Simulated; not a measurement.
Level of theory: DFT PBE, scalar-relativistic, plane waves, PAW. Settings: cutoff 420 eV, Γ-centred meshes spaced at most about 0.3 Å⁻¹, and about 0.25 Å⁻¹ or finer for metals (2π included), Gaussian smearing. No spin polarisation.

Temperature and zero-point effects are left out.

Two forms of In3SbTe2 were relaxed alike.

A.

```
In Sb Te
1.0
     4.42034    0.00000    0.00000
    -2.21017    3.82813    0.00000
     0.00000    0.00000   10.71825
In Sb Te
3 1 2
Direct
  0.00000 0.00000 0.50000
  0.33333 0.66667 0.15510
  0.66667 0.33333 0.84490
  0.00000 0.00000 0.00000
  0.33333 0.66667 0.67047
  0.66667 0.33333 0.32953
```

B.

```
In Sb Te
1.0
    -2.20890    3.10242    6.60927
     2.20890   -3.10242    6.60927
     2.20890    3.10242   -6.60927
In Sb Te
3 1 2
Direct
  0.00000 0.00000 0.00000
  0.65928 0.65928 0.00000
  0.34072 0.34072 0.00000
  0.50000 0.00000 0.50000
  0.17218 0.67218 0.50000
  0.82782 0.32782 0.50000
```

Question: Which arrangement of the elements on these sites is preferred, and by what margin?

Answer: B is lower, by 7 meV/atom. The two share one framework of sites and differ in which element sits where. A has space group P-3m1 (No. 164), 30.2 Å³/atom and no gap on its mesh; B has space group Immm (No. 71), 30.2 Å³/atom and no gap. Counting Sb or Te atoms around In (for each partner element, those within 1.25 times its shortest distance or 1.15 times the sum of covalent radii, where it is the nearest in units of that sum or under 1.3), A and B both have In 6. Origin: A and B, each reached from a Materials Project cell.

For metals, differences of a few meV/atom aren't resolved. Spin–orbit coupling, which can matter for Sb and Te, is left out.
